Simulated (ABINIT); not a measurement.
# TlCl (Pm-3m) in ABINIT: settings compared

Aim: see how the results for TlCl move with the level of theory and the settings. Levels: LDA, r2SCAN. Tasks: single point.

Everything below comes from runs of ABINIT 10.8.3 (patched build). Logs are shortened: lines on timing, memory, paths and dates and some standing lists are left out, and cuts for length are marked. The log counts tension as positive stress, the text compression.

## (1) The crystal as given

Symmetry: Pm-3m, No. 221, cubic system. Conventional cell: a = 3.834 Å, b = 3.834 Å, c = 3.834 Å, α = 90.00°, β = 90.00°, γ = 90.00°. Tl (site symmetry m-3m) has 8 Cl at 3.32 Å as nearest neighbours. Cl (site symmetry m-3m) has 8 Tl at 3.32 Å as nearest neighbours.

## (2) Single point, LDA

run.abi reads:

```
pp_dirpath "./"
pseudos "Tl.LDA_PW-JTH.xml, Cl.LDA_PW-JTH.xml"

acell 3*1.0
rprim
     7.2452099618     0.0000000000     0.0000000000
     0.0000000000     7.2452099618     0.0000000000
     0.0000000000     0.0000000000     7.2452099618
ntypat 2
znucl 81 17
natom 2
typat 1 2
xred
     0.0000000000     0.0000000000     0.0000000000
     0.5000000000     0.5000000000     0.5000000000

ecut 25.0
pawecutdg 47.0

kptopt 1
ngkpt 6 6 6
nshiftk 1
shiftk 0.0 0.0 0.0

ixc 7

nband 14
occopt 3
tsmear 0.05 eV

nstep 100
tolvrs 1.0e-9

iomode 3
prtwf 0
prtden 0
prteig 0
prtebands 0
```

Potentials or basis: JTH PAW LDA v2.0.

The run is started by

```console
abinit run.abi > log 2>&1
```

run.abo:

```text
.Version 10.8.3 of ABINIT
 Symmetries : space group Pm -3 m (#221); Bravais cP (primitive cubic)
================================================================================
 Values of the parameters that define the memory need of the present run
     intxc =       0    ionmov =       0      iscf =      17    lmnmax =      18
     lnmax =       6     mgfft =      36  mpssoang =       3    mqgrid =    3001
     natom =       2  nloc_mem =       2    nspden =       1   nspinor =       1
    nsppol =       1      nsym =      48    n1xccc =       1    ntypat =       2
    occopt =       3   xclevel =       1
       mpw =        2296          nfft =       46656          nkpt =          20
 PAW method is used; the additional fine FFT grid is defined by:
   mgfftf=        48    nfftf =    110592
================================================================================
================================================================================

--------------------------------------------------------------------------------
------------- Echo of variables that govern the present computation ------------
--------------------------------------------------------------------------------
 -outvars: echo values of preprocessed input variables --------
            acell      1.0000000000E+00  1.0000000000E+00  1.0000000000E+00 Bohr
              amu      2.04383300E+02  3.54527000E+01
             ecut      2.50000000E+01 Hartree
              ixc           7
         kptrlatt        6    0    0      0    6    0      0    0    6
          kptrlen      4.34712598E+01
            natom           2
            nband          14
            ngfft          36      36      36
          ngfftdg          48      48      48
             nkpt          20
            nstep         100
             nsym          48
           ntypat           2
           occopt           3
        pawecutdg      4.70000000E+01 Hartree
           prtden           0
        prtebands           0
           prteig           0
            prtwf           0
            rprim      7.2452099618E+00  0.0000000000E+00  0.0000000000E+00
                       0.0000000000E+00  7.2452099618E+00  0.0000000000E+00
                       0.0000000000E+00  0.0000000000E+00  7.2452099618E+00
          spgroup         221
           tolvrs      1.00000000E-09
           tsmear      1.83746611E-03 Hartree
            typat      1  2
           useylm           1
           xangst      0.0000000000E+00  0.0000000000E+00  0.0000000000E+00
                       1.9169999987E+00  1.9169999987E+00  1.9169999987E+00
            xcart      0.0000000000E+00  0.0000000000E+00  0.0000000000E+00
                       3.6226049809E+00  3.6226049809E+00  3.6226049809E+00
             xred      0.0000000000E+00  0.0000000000E+00  0.0000000000E+00
                       5.0000000000E-01  5.0000000000E-01  5.0000000000E-01
            znucl       81.00000   17.00000

================================================================================

 chkinp: Checking input parameters for consistency.

[... 138 lines left out ...]

 cartesian coordinates (angstrom) at end:
    1      0.00000000000000     0.00000000000000     0.00000000000000
    2      1.91699999869546     1.91699999869546     1.91699999869546

 cartesian forces (hartree/bohr) at end:
    1     -0.00000000000000    -0.00000000000000    -0.00000000000000
    2     -0.00000000000000    -0.00000000000000    -0.00000000000000
 frms,max,avg= 0.0000000E+00 0.0000000E+00   0.000E+00  0.000E+00  0.000E+00 h/b

 cartesian forces (eV/Angstrom) at end:
    1     -0.00000000000000    -0.00000000000000    -0.00000000000000
    2     -0.00000000000000    -0.00000000000000    -0.00000000000000
 frms,max,avg= 0.0000000E+00 0.0000000E+00   0.000E+00  0.000E+00  0.000E+00 e/A
 length scales=  1.000000000000  1.000000000000  1.000000000000 bohr
              =  0.529177210544  0.529177210544  0.529177210544 angstroms
 Fermi (or HOMO) energy (hartree) =   0.13562   Average Vxc (hartree)=  -0.33913
 Eigenvalues (hartree) for nkpt=  20  k points:
 kpt#   1, nband= 14, wtk=  0.00463, kpt=  0.0000  0.0000  0.0000 (reduced coord)
  -0.40141   -0.26120   -0.26120   -0.25202   -0.25202   -0.25202   -0.07157    0.04602
   0.04602    0.04602    0.38103    0.38169    0.38265    0.38265
      occupation numbers for kpt#   1
   2.00000    2.00000    2.00000    2.00000    2.00000    2.00000    2.00000    2.00000
   2.00000    2.00000    0.00000    0.00000    0.00000    0.00000
 prteigrs : prtvol=0 or 1, do not print more k-points.

--- !EnergyTerms
iteration_state     : {dtset: 1, }
comment             : Components of total free energy in Hartree
kinetic             :  1.15061927632875E+01
hartree             :  1.83201080819272E+01
xc                  : -6.99572677894352E+00
Ewald energy        : -5.27578359428210E+01
psp_core            :  1.34152003803723E+00
local_psp           : -6.07714670503438E+01
PAW spherical_terms :  2.27103903337404E+01
internal            : -6.66468185551160E+01
'-kT*entropy'       : -1.55488961574227E-11
total_energy        : -6.66468185551316E+01
total_energy_eV     : -1.81355232176950E+03
...

--- !EnergyTermsDC
iteration_state     : {dtset: 1, }
comment             : '"Double-counting" decomposition of free energy'
band_energy         : -3.19567563404890E+00
Ewald energy        : -5.27578359428210E+01
psp_core            :  1.34152003803723E+00
xc_dc               : -1.80599032976639E+01
PAW spherical_terms :  6.02507445354089E+00
internal            : -6.66468203829557E+01
'-kT*entropy'       : -1.55488961574227E-11
total_energy_dc     : -6.66468203829712E+01
total_energy_dc_eV  : -1.81355237150755E+03
...

--- !EnergyTermsWithPAWCore
iteration_state     : {dtset: 1, }
comment             : 'Components of total free energy, including PAW core contributions'
Total energy        : -2.06953426999903E+04
Total energy DC     : -2.06953427018181E+04
Total energy (eV)   : -5.63148963702378E+05
Total energy DC (eV): -5.63148963752117E+05
...

 Cartesian components of stress tensor (hartree/bohr^3)
  sigma(1 1)=  1.18109342E-04  sigma(3 2)=  0.00000000E+00
  sigma(2 2)=  1.18109342E-04  sigma(3 1)=  0.00000000E+00
  sigma(3 3)=  1.18109342E-04  sigma(2 1)=  0.00000000E+00

-Cartesian components of stress tensor (GPa)         [Pressure= -3.4749E+00 GPa]
- sigma(1 1)=  3.47489681E+00  sigma(3 2)=  0.00000000E+00
- sigma(2 2)=  3.47489681E+00  sigma(3 1)=  0.00000000E+00
- sigma(3 3)=  3.47489681E+00  sigma(2 1)=  0.00000000E+00

== END DATASET(S) ==============================================================
================================================================================

 -outvars: echo values of variables after computation  --------
            acell      1.0000000000E+00  1.0000000000E+00  1.0000000000E+00 Bohr
           etotal     -6.6646820383E+01
            fcart     -0.0000000000E+00 -0.0000000000E+00 -0.0000000000E+00
                      -0.0000000000E+00 -0.0000000000E+00 -0.0000000000E+00
            rprim      7.2452099618E+00  0.0000000000E+00  0.0000000000E+00
                       0.0000000000E+00  7.2452099618E+00  0.0000000000E+00
                       0.0000000000E+00  0.0000000000E+00  7.2452099618E+00
           strten      1.1810934200E-04  1.1810934200E-04  1.1810934200E-04
                       0.0000000000E+00  0.0000000000E+00  0.0000000000E+00
           xangst      0.0000000000E+00  0.0000000000E+00  0.0000000000E+00
                       1.9169999987E+00  1.9169999987E+00  1.9169999987E+00
             xred      0.0000000000E+00  0.0000000000E+00  0.0000000000E+00
                       5.0000000000E-01  5.0000000000E-01  5.0000000000E-01
 Calculation completed.
```

Wall time 33 s (1 thread of Intel Xeon Platinum 8375C at 2.90GHz (Ice Lake), shared host); peak memory 0.11 GiB.

Results:

- Free energy: -1813.5524 eV
- Pressure: -3.5 GPa
- Band gap on the k mesh: 1.87 eV, direct
- Valence electrons inside the program's atomic spheres: Tl 10.65; Cl 4.30

Levels at points of the mesh, in eV from the valence-band top:
| k point | band 7 | band 8 | band 9 | band 10 | band 11 | band 12 | band 13 | band 14 |
| --- | --- | --- | --- | --- | --- | --- | --- | --- |
| (0.00, 0.00, 0.00) | -4.70 | -1.50 | -1.50 | -1.50 | 7.61 | 7.63 | 7.66 | 7.66 |
| (0.50, 0.00, 0.00) | -5.57 | -1.05 | -1.05 | 0.00 | 1.87 | 6.38 | 6.38 | 8.54 |
| (0.50, 0.50, 0.00) | -3.51 | -3.03 | -3.03 | -1.01 | 4.75 | 4.75 | 8.20 | 8.30 |
| (0.50, 0.50, 0.50) | -2.29 | -2.00 | -2.00 | -2.00 | 2.34 | 2.34 | 2.34 | 12.61 |

Caveat: spin-orbit coupling is left out, which as a rule narrows the gap of such compounds by several tenths of an eV.

## (3) Single point, r2SCAN

run.abi reads:

```
# Pseudopotentials
pp_dirpath "./"
pseudos "Tl.GGA_PBE-JTH.xml, Cl.GGA_PBE-JTH.xml"

# Structure
acell 7.2452099618 7.2452099618 7.2452099618
rprim
     1.0000000000     0.0000000000     0.0000000000
     0.0000000000     1.0000000000     0.0000000000
     0.0000000000     0.0000000000     1.0000000000
ntypat 2
znucl 81 17
natom 2
typat 1 2
xred
     0.0000000000     0.0000000000     0.0000000000
     0.5000000000     0.5000000000     0.5000000000

# Plane-wave basis
ecut 30.0
pawecutdg 52.0

# k points
kptopt 1
ngkpt 4 4 4
nshiftk 1
shiftk 0.0 0.0 0.0

# Exchange and correlation
ixc -497498
usekden 1
pawxcdev 0

# Bands and occupations
nband 14
occopt 3
tsmear 0.05 eV

# SCF cycle
nstep 100
tolvrs 1.0e-7

# Output
iomode 3
prtwf 0
prtden 0
prteig 0
prtebands 0
enunit 2
prtvol 2
```

Potentials or basis: JTH PAW PBE v2.0.

The run is started by

```console
abinit run.abi > log 2>&1
```

Wall time 83 s (1 thread of Intel Xeon Platinum 8375C at 2.90GHz (Ice Lake), shared host); peak memory 0.14 GiB.

It converged, with:

- Free energy: -340.7271 eV
- Pressure: 0.1 GPa
- Band gap on the k mesh: 2.51 eV, direct
- Valence electrons inside the program's atomic spheres: Tl 10.67; Cl 4.33

Levels at points of the mesh, in eV from the valence-band top:
```tsv
k point	band 8	band 9	band 10	band 11	band 12	band 13
(0.00, 0.00, 0.00)	-1.61	-1.61	-1.61	8.33	8.33	8.37
(0.50, 0.00, 0.00)	-1.18	-1.18	0.00	2.51	7.05	7.05
(0.50, 0.50, 0.00)	-3.06	-3.06	-1.14	5.31	5.31	9.01
(0.50, 0.50, 0.50)	-2.12	-2.12	-2.12	2.92	2.92	2.92
```

Caveat: totals of a meta-GGA on PAW files have another zero than those of a GGA; the PAW data sets were made with another functional, which shifts forces and pressure a little; spin-orbit coupling is left out, which as a rule narrows the gap of such compounds by several tenths of an eV. A k mesh can miss the band edges.
